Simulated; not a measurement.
The system is ZrBrN.

```xyz
6
Lattice="3.6197 0.0000 0.0000 0.0000 4.1193 0.0000 0.0000 0.0000 9.0224" Properties=species:S:1:pos:R:3 pbc="T T T"
Zr    1.8099    0.0000    8.1381
Zr    0.0000    2.0596    0.8842
Br    1.8099    2.0596    2.9761
Br    0.0000    0.0000    6.0463
N     1.8099    2.0596    8.7471
N     0.0000    0.0000    0.2753
```

The cell is a database's computed one.

Base run:

| Property | Result |
| --- | --- |
| Program | unnamed code |
| Functional | PBE0 |
| Potentials or basis | built-in PAW |
| Cutoff | 420 eV (not typed: the program's choice for these potentials) |
| k mesh | 6 × 4 × 2 |
| Occupations | fermi-dirac, width 0.05 eV |
| Spin | no spin polarisation |

Its results: band gap on the k mesh 3.58 eV, direct; pressure -1.1 GPa; largest force 0.250 eV/Å.

Task: The run is repeated on the same cell with these changes: functional from PBE0 to HSE06. What comes out?

Result: Band gap on the k mesh 2.87 eV, direct; pressure -1.1 GPa; largest force 0.258 eV/Å.

Caveats: this functional lacks dispersion, which binds the layers, so the pressure and a relaxed spacing across them are unreliable; the PAW data sets come from PBE, with cores solved anew for the run's functional, which leaves a small shift of forces and pressure; the thresholds are loose for stress.

Wall-clock times with 6 atoms in the input: HSE06 band structure, 80 s; PBE0 band structure, 91 s. They ran on one NVIDIA H100 GPU, with 2 threads of AMD EPYC 7R13 (Zen 3). The times give a sense of scale, and aren't a controlled comparison. The hosts were shared, so the times are rough. The program was a development build.
